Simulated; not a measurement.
# Calculated ¹¹⁹Sn Mössbauer parameters for SnI4

Cell: a COD entry, ions relaxed with PBE at fixed cell.

Space group Pa-3 (No. 205); a = 12.2600 Å.

| site | Wyckoff | site symmetry | x | y | z |
| --- | --- | --- | --- | --- | --- |
| Sn | 8c | .3. | 0.1292 | 0.1292 | 0.1292 |
| I9 | 8c | .3. | 0.2565 | 0.2565 | 0.2565 |
| I17 | 24d | 1 | 0.0051 | 0.9991 | 0.2577 |

One atom of each set is listed.

Level of theory: DFT, PBE, plane waves and PAW, scalar-relativistic, 420 eV cutoff, Γ-centred 3×3×3 k-points, Fermi–Dirac smearing 0.02 eV.

Isomer shifts (against SnO₂) follow from the electron density at the nucleus, δ = α(ρ − ρ₀), with α = 0.099 mm s⁻¹ a₀³ and ρ₀ = 183191.44 a₀⁻³ from a line fitted to 8 measured compounds at this level of theory (rms miss 0.12 mm/s). ΔE_Q = ½eQV_zz(1 + η²/3)^½ with Q = -0.132 b for the 23.9 keV state.

(1) Where do the absorption lines lie?

## Answers

(1) Sn (8 atoms a cell): δ = 1.60, |ΔE_Q| = 0.04 mm/s, a doublet too narrow to resolve, seen as one line at 1.60 mm/s.

Without spin–orbit coupling the gradients at and beside I can be off by some per cent, at some sites by more.

Timing: the run behind this (40 atoms in its input) took 7.2 min of wall time on 4 threads of Arm Neoverse V1, with a peak memory of 5.1 GiB. Command: `dft run input.yaml --threads 4 --pin off --max-ram 8192MiB --backend cpu --events-out ev --progress --plain --runs-dir out`. The host was shared, so the time is rough. The program was a development build.
